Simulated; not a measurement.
Computed with an electronic-structure code, DFT r2SCAN, scalar-relativistic, plane waves, PAW. All cells share a 500 eV cutoff and Γ-centred k meshes spaced at most 0.3 Å⁻¹ (0.19 for metals, 2π included).

Temperature and zero-point effects are left out. The comparison covers the computed candidates alone. For metals, differences of a few meV/atom aren't resolved. The magnetic state reached may not be the lowest. Magnetic atoms first started from parallel or listed moments, and other orders weren't tried. The functional can misorder magnetic and non-magnetic phases.

15 distinct structures were compared, and 2 of them are shown here.

**Question.** Order these relaxed structures of Ni by energy, lowest first, with the energy over the lowest of them.
A.

```xyz
1
Lattice="0.0000 1.7388 1.7388 1.7388 0.0000 1.7388 1.7388 1.7388 0.0000" Properties=species:S:1:pos:R:3 pbc="T T T"
Ni    0.0000    0.0000    0.0000
```

B.

```xyz
8
Lattice="4.4129 0.0000 0.0000 0.0000 4.4129 0.0000 0.0000 0.0000 4.4129" Properties=species:S:1:pos:R:3 pbc="T T T"
Ni    2.2065    2.2065    2.2065
Ni    0.0000    0.0000    0.0000
Ni    1.1032    0.0000    2.2065
Ni    2.2065    1.1032    0.0000
Ni    2.2065    3.3097    0.0000
Ni    3.3097    0.0000    2.2065
Ni    0.0000    2.2065    3.3097
Ni    0.0000    2.2065    1.1032
```

**Answer.** A (0 meV/atom), B (172 meV/atom).

Timing: 24 of the runs behind this (r2SCAN cell relaxation) took 15 s to 19 min of wall time each (median 2.6 min), on 1 to 8 threads of various AMD EPYC, Arm Neoverse and Intel Xeon processors (where recorded). Some hosts were shared, so the times are rough. The program was a development build.
